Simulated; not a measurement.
# CuPt: the effect of functional

The system is CuPt.

```
CELL_PARAMETERS angstrom
1.36230 0.78652 4.24445
-1.36230 0.78652 4.24445
0.00000 -1.57305 4.24445
ATOMIC_POSITIONS crystal
Pt 0.50000 0.50000 0.50000
Cu 0.00000 0.00000 0.00000
```

The cell comes from a database or a generator and needn't be the stable form of this composition.

Alike in all runs:

| Property | Result |
| --- | --- |
| Program | unnamed code |
| Task | band structure |
| Potentials or basis | all-electron LAPW, scalar-relativistic |
| Cutoff | 288 eV (chosen from the basis error) |
| Basis error allowed | 0.001 eV/atom |
| k mesh | 11 × 11 × 11 |
| Occupations | fermi-dirac, width 0.05 eV |
| Spin | no spin polarisation |

```csv
functional,pressure (GPa)
PBEsol,-3.9
LDA,-9.6
r2SCAN,?
```

What does the run with functional r2SCAN give?

Pressure -0.4 GPa.

Timing: 3 timed runs behind this (inputs of 2 atoms) took 62 to 97 s of wall time each, on one thread of Intel Xeon Platinum 8375C (Ice Lake) or Intel Xeon at 2.7 GHz. The hosts were shared, so the times are rough. The program was a development build.
